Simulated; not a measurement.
Crystal: CsH.

```
CELL_PARAMETERS angstrom
0.00000 3.18800 3.18800
3.18800 0.00000 3.18800
3.18800 3.18800 0.00000
ATOMIC_POSITIONS crystal
Cs 0.00000 0.00000 0.00000
H 0.50000 0.50000 0.50000
```

Base run:

```yaml
Program: an electronic-structure code
Functional: PBEsol
Potentials_or_basis: all-electron LAPW, scalar-relativistic
Cutoff: 99 eV
Density_cutoff: 396 eV
Basis_error_allowed: 0.001 eV/atom
k_mesh: 7 × 7 × 7
Occupations: fermi-dirac, width 0.05 eV
Spin: no spin polarisation
```

Its results: band gap on the k mesh 2.41 eV, direct; pressure -0.5 GPa.

The run is repeated on the same cell with these changes: functional from PBEsol to r2SCAN. What comes out?

Band gap on the k mesh 2.91 eV, direct; pressure 0.0 GPa.

r2SCAN gives the wider gap, since meta-GGAs in the generalised Kohn-Sham scheme recover part of the derivative discontinuity.

Caveats: spin-orbit coupling is left out, which moves the levels of the heavy elements; the mesh misses the band edges, which the band path finds closer together.

Not every run made on this cell is shown here.

Wall time of the runs with 2 atoms in the input: PBEsol band structure, 3.5 s; r2SCAN band structure, 4.8 s. They ran on one thread of Arm Neoverse V2. The times give a sense of scale, and aren't a controlled comparison. The hosts were shared, and the program was a development build.
